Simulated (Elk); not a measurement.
## CdS (Greenockite) under changes of volume

One of the cells (25.121 Å³/atom); the others are scaled copies at fixed shape and fractional positions:

```
CELL_PARAMETERS angstrom
4.15000 0.00000 0.00000
-2.07500 3.59401 0.00000
0.00000 0.00000 6.73700
ATOMIC_POSITIONS crystal
Cd 0.66667 0.33333 0.50000
Cd 0.33333 0.66667 0.00000
S 0.66667 0.33333 0.87500
S 0.33333 0.66667 0.37500
```

| Quantity | Value |
| --- | --- |
| Program | Elk 11.2.3 (patched build) |
| Functional | PBEsol |
| Potentials or basis | APW+lo converged |
| rgkmax | 10 |
| k mesh | 7 × 7 × 4 |
| Occupations | fermi-dirac, width 0.05 eV |
| Spin | no spin polarisation |

| volume (Å³/atom) | energy over the lowest point (meV/atom) | gap on the mesh (eV) | largest force (eV/Å) |
| --- | --- | --- | --- |
| 23.614 | ? | ? | ? |
| 24.116 | 2.90 | 1.14 | 0.075 |
| 24.618 | 0.00 | 1.10 | 0.070 |
| 25.121 | 1.09 | 1.05 | 0.066 |
| 25.623 | 5.75 | 1.01 | 0.062 |
| 26.126 | 13.61 | 0.97 | 0.059 |
| 26.628 | 24.30 | 0.92 | 0.055 |

**Question.** What does the run at 23.614 Å³/atom give?

**Answer.** Energy over the lowest point 10.29 meV/atom; gap on the mesh 1.19 eV; largest force 0.080 eV/Å.

Worked out: A Birch-Murnaghan fit of order 3 (a polynomial in V^(-2/3)) to the other rows has its minimum at 24.72 Å³/atom with B0 = V·E''(V) = 61 GPa and B' = 4.6 at fixed shape and positions, which overstates the stiffness. It gives 10.27 meV/atom at 23.614 Å³/atom, against the run's 10.29. A straight line through the other rows of the gap, of slope -2.21 eV per unit of ln V (its deformation potential), extrapolates to 1.19 eV, against the run's 1.19.

Energies are extrapolated to zero smearing.

Caveats: forces at this basis size can be off by some per cent; some core charge leaks from the spheres.

Spin-orbit coupling on Cd is left out.

Run times: 7 timed runs behind this (PBEsol equation of state; inputs of 4 atoms) took 6.2 to 7.5 min of wall time each (median 6.4 min), on 8 threads of Arm Neoverse V1. Launch command: `OMP_NUM_THREADS=8 elk`. The hosts were shared, so the times are rough.
